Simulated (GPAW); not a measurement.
HBr:

```
CELL_PARAMETERS angstrom
3.35378 0.00000 0.00000
1.67689 4.03882 0.00000
1.67689 0.00000 4.25440
ATOMIC_POSITIONS crystal
Br 0.49296 0.99728 0.01125
H 0.98347 0.00126 0.00347
```

The cell comes from a database or a generator and needn't be the stable form of this composition.

The cell isn't the ideal one: the cell as VASP's run set it.

Base run:

| Item | Value |
| --- | --- |
| Program | GPAW 26.7.0 |
| Functional | LDA |
| Potentials or basis | the program's PAW data sets (release 1.2.1) made for this functional |
| Cutoff | 600 eV |
| Basis | pw |
| k mesh | 9 × 7 × 6 |
| Occupations | gaussian, width 0.02 eV |
| Spin | no spin polarisation |

Its results: band gap on the k mesh 1.63 eV, indirect (least direct gap 2.00 eV); pressure -0.7 GPa; largest force 0.541 eV/Å.

Question: The run is repeated on the same cell with these changes: functional from LDA to RPBE; occupations from gaussian, width 0.02 eV to gaussian, width 0.1 eV. What comes out?

Answer: Band gap on the k mesh 1.53 eV, indirect (least direct gap 1.88 eV); pressure 1.0 GPa; largest force 0.704 eV/Å.

Caveats: an odd mesh through Γ misses points on the zone boundary, where band edges often lie.

Wall times with 2 atoms in the input: LDA single point, 48 s; RPBE single point, 48 s. They ran on one thread of Arm Neoverse V1. Each time covers all that its run computed. The hosts were shared with other jobs, which can slow a run.
